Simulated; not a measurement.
# Sr3MgO4 from SrO and MgO: a reaction energy

Program: an electronic-structure code, Python API.

Script `reaction_sr3mgo4.py`:
```python
from collections import Counter

import dft as az
from ase import Atoms
import numpy as np
from pymatgen.analysis.reaction_calculator import ComputedReaction
from pymatgen.entries.computed_entries import ComputedEntry

CUTOFF = 500
K_SPACING = 0.3
OCCUPATIONS = "fixed"


def ground_state(name, crystal):
    calc = crystal.calculation().basis(CUTOFF).kpoints(spacing=K_SPACING).occupations(OCCUPATIONS).stress()
    calc = calc.relax(force_tolerance=0.03, cell=True)
    return calc.run()


def counts(outcome):
    return Counter(site.symbol for site in outcome.lattice.sites)


def volume_per_atom(outcome):
    return abs(np.linalg.det(outcome.lattice.cell_ang)) / len(outcome.lattice.sites)

phases = {}
atoms = Atoms(
    ["Sr", "Sr", "Sr", "Mg", "O", "O", "O", "O"],
    scaled_positions=[
        [0.5, 0.5, 0.238859],
        [0.0, 0.0, 0.5],
        [0.5, 0.5, 0.761141],
        [0.0, 0.0, 0.0],
        [0.0, 0.5, 0.5],
        [0.5, 0.0, 0.781966],
        [0.0, 0.5, 0.0],
        [0.5, 0.0, 0.218034],
    ],
    cell=[
        [3.506967, 0.0, 0.0],
        [0.0, 5.075761, 0.0],
        [0.0, 0.0, 7.117691],
    ],
    pbc=True,
)
sr3mgo4_pmmm = az.Crystal.from_ase(atoms)
phases["Sr3MgO4 Pmmm"] = sr3mgo4_pmmm
atoms = Atoms(
    ["Sr", "O"],
    scaled_positions=[
        [0.5, 0.5, 0.5],
        [0.0, 0.0, 0.0],
    ],
    cell=[
        [0.0, 2.5663, 2.5663],
        [2.5663, 0.0, 2.5663],
        [2.5663, 2.5663, 0.0],
    ],
    pbc=True,
)
sro_fm_3m = az.Crystal.from_ase(atoms)
phases["SrO Fm-3m"] = sro_fm_3m
mgo_fm_3m = (
    az.Lattice.fcc(4.217)
    .space_group(225)
    .atom("Mg", [0.0, 0.0, 0.0])
    .atom("O", [0.5, 0.0, 0.0])
    .primitive()
)
phases["MgO Fm-3m"] = mgo_fm_3m

done = {}
for name, crystal in phases.items():
    done[name] = ground_state(name, crystal)
    print(f"{name}: {done[name].report['free_energy_ev']:.4f} eV, {len(done[name].lattice.sites)} atoms")

entry = {name: ComputedEntry(dict(counts(o)), o.report["free_energy_ev"]) for name, o in done.items()}
reaction = ComputedReaction([entry["SrO Fm-3m"], entry["MgO Fm-3m"]], [entry["Sr3MgO4 Pmmm"]])
reaction.normalize_to(entry["Sr3MgO4 Pmmm"].composition.reduced_composition)
print(reaction)
print("energy per formula unit of the product:", round(reaction.calculated_reaction_energy, 4), "eV")
for name, o in done.items():
    print(f"  {name:18s} {volume_per_atom(o):7.3f} A^3/atom")
```

Output of `python reaction_sr3mgo4.py`:
```text
Sr3MgO4 Pmmm: -14836.7279 eV, 8 atoms
SrO Fm-3m: -4114.6343 eV, 2 atoms
MgO Fm-3m: -2494.1443 eV, 2 atoms
3 SrO + MgO -> Sr3MgO4
energy per formula unit of the product: 1.3194 eV
  Sr3MgO4 Pmmm        15.743 A^3/atom
  SrO Fm-3m           17.522 A^3/atom
  MgO Fm-3m            9.623 A^3/atom
```

Absolute energies stand on the zero of these potentials, so only differences at equal settings mean something. No functional is typed, so the default, PBE, holds. The cells come from databases of deposited and of computed structures, and not all need be stable phases. The reactants and the product are the structures named, not necessarily the lowest of each compound, so sign and change of volume hang on that choice. A semilocal functional's error on such energies is often 0.05 to 0.1 eV an atom, and 0.1 to 0.3 eV against gases such as O2 or F2. Wall time of the script: 34 s on 1 thread of Arm Neoverse V2, with other jobs on the host, peak memory 0.63 GiB.
